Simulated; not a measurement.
## Band structure of ZrSiS

```yaml
crystal:
  lattice:
    - [3.55000, 0.00000, 0.00000]
    - [0.00000, 3.55000, 0.00000]
    - [0.00000, 0.00000, 8.07000]
  atoms:
    - { symbol: Zr, position: [0.00000, 0.50000, 0.27100] }
    - { symbol: Zr, position: [0.50000, 0.00000, 0.72900] }
    - { symbol: Si, position: [0.00000, 0.00000, 0.00000] }
    - { symbol: Si, position: [0.50000, 0.50000, 0.00000] }
    - { symbol: S, position: [0.00000, 0.50000, 0.62200] }
    - { symbol: S, position: [0.50000, 0.00000, 0.37800] }
```

Atom numbers follow the list: Zr1, Zr2, Si3, Si4, S5, S6.

The cell is COD entry 1538429, as deposited and not checked against the literature; nothing was relaxed.

Level of theory: DFT, PBE, all-electron LAPW, scalar-relativistic.

Settings: a Γ-centred 6×6×3 k mesh, Fermi–Dirac smearing of 0.01 eV, basis error target 1 meV/atom, no spin polarisation; the mesh is coarse along some axis.

Points in fractions of the reciprocal vectors of this cell: Γ (0, 0, 0), X (0, 0.5, 0), M (0.5, 0.5, 0), Z (0, 0, 0.5), R (0, 0.5, 0.5), A (0.5, 0.5, 0.5). The path joins them by straight lines in the order Γ–X–M–Γ–Z–R–A–Z–X; legs that retrace an earlier one aren't tabulated. Energies are in eV from the Fermi level.

**Question.** Metal or insulator at this level of theory?

**Answer.** No gap opens: metallic or semimetallic.

**Question.** Tabulate bands 52 to 57, counted from the lowest band of the run, along the path.

**Answer.** 
| k (1/Å) | point | band 52 | band 53 | band 54 | band 55 | band 56 | band 57 |
| --- | --- | --- | --- | --- | --- | --- | --- |
| 0.00 | Γ | -2.12 | -2.12 | -1.17 | 0.32 | 0.80 | 1.29 |
| 0.22 |  | -1.92 | -1.59 | -1.08 | 0.56 | 0.85 | 0.94 |
| 0.44 |  | -1.30 | -1.29 | -0.93 | 0.69 | 0.74 | 0.99 |
| 0.66 |  | -1.55 | -1.46 | -0.07 | 0.33 | 1.08 | 1.82 |
| 0.88 | X | -1.82 | -0.57 | -0.57 | 0.77 | 0.77 | 2.27 |
| 1.11 |  | -1.95 | -1.69 | -1.69 | 1.58 | 1.58 | 2.26 |
| 1.33 |  | -3.38 | -2.02 | -2.02 | 1.80 | 1.80 | 2.61 |
| 1.55 |  | -3.83 | -2.14 | -2.14 | 2.27 | 2.27 | 2.94 |
| 1.77 | M | -3.77 | -2.15 | -2.15 | 2.94 | 2.94 | 2.96 |
| 2.08 |  | -3.65 | -2.11 | -2.00 | 1.97 | 2.06 | 2.58 |
| 2.40 |  | -1.61 | -1.54 | -0.80 | 0.72 | 1.80 | 1.98 |
| 2.71 |  | -1.32 | -1.06 | -1.04 | 0.66 | 0.73 | 1.22 |
| 3.02 | Γ | -2.12 | -2.12 | -1.17 | 0.32 | 0.80 | 1.29 |
| 3.12 |  | -2.10 | -2.10 | -1.34 | 0.39 | 0.86 | 1.31 |
| 3.22 |  | -2.08 | -2.08 | -1.81 | 0.61 | 1.01 | 1.33 |
| 3.31 |  | -2.41 | -2.06 | -2.06 | 0.97 | 1.17 | 1.35 |
| 3.41 | Z | -2.45 | -2.05 | -2.05 | 1.24 | 1.30 | 1.37 |
| 3.63 |  | -2.43 | -1.90 | -1.48 | 0.70 | 0.81 | 1.45 |
| 3.85 |  | -2.00 | -1.24 | -0.55 | 0.20 | 0.51 | 1.30 |
| 4.07 |  | -1.44 | -1.27 | 0.38 | 0.41 | 0.54 | 1.76 |
| 4.30 | R | -1.94 | -0.34 | -0.34 | 0.84 | 0.84 | 1.86 |
| 4.52 |  | -2.20 | -1.36 | -1.36 | 1.08 | 1.08 | 2.07 |
| 4.74 |  | -3.09 | -2.16 | -2.16 | 1.05 | 1.05 | 2.66 |
| 4.96 |  | -3.47 | -2.26 | -2.26 | 1.28 | 1.28 | 2.68 |
| 5.18 | A | -3.61 | -2.15 | -2.15 | 1.28 | 1.28 | 3.00 |
| 5.49 |  | -3.10 | -2.53 | -2.05 | 1.27 | 1.27 | 2.38 |
| 5.81 |  | -2.57 | -1.78 | -1.04 | 1.17 | 1.67 | 1.90 |
| 6.12 |  | -2.38 | -1.86 | -0.67 | 0.32 | 1.16 | 1.31 |
| 6.43 | Z | -2.45 | -2.05 | -2.05 | 1.24 | 1.30 | 1.37 |
| 6.67 |  | -2.34 | -1.87 | -1.46 | 0.67 | 0.81 | 1.26 |
| 6.92 |  | -1.94 | -1.08 | -0.86 | 0.45 | 0.62 | 1.15 |
| 7.16 |  | -1.44 | -1.43 | -0.05 | 0.34 | 1.03 | 1.83 |
| 7.40 | X | -1.82 | -0.57 | -0.57 | 0.77 | 0.77 | 2.27 |

Timing: the run behind this (6 atoms in its input) took 35 s on 2 threads (processor not recorded). The program was a development build.
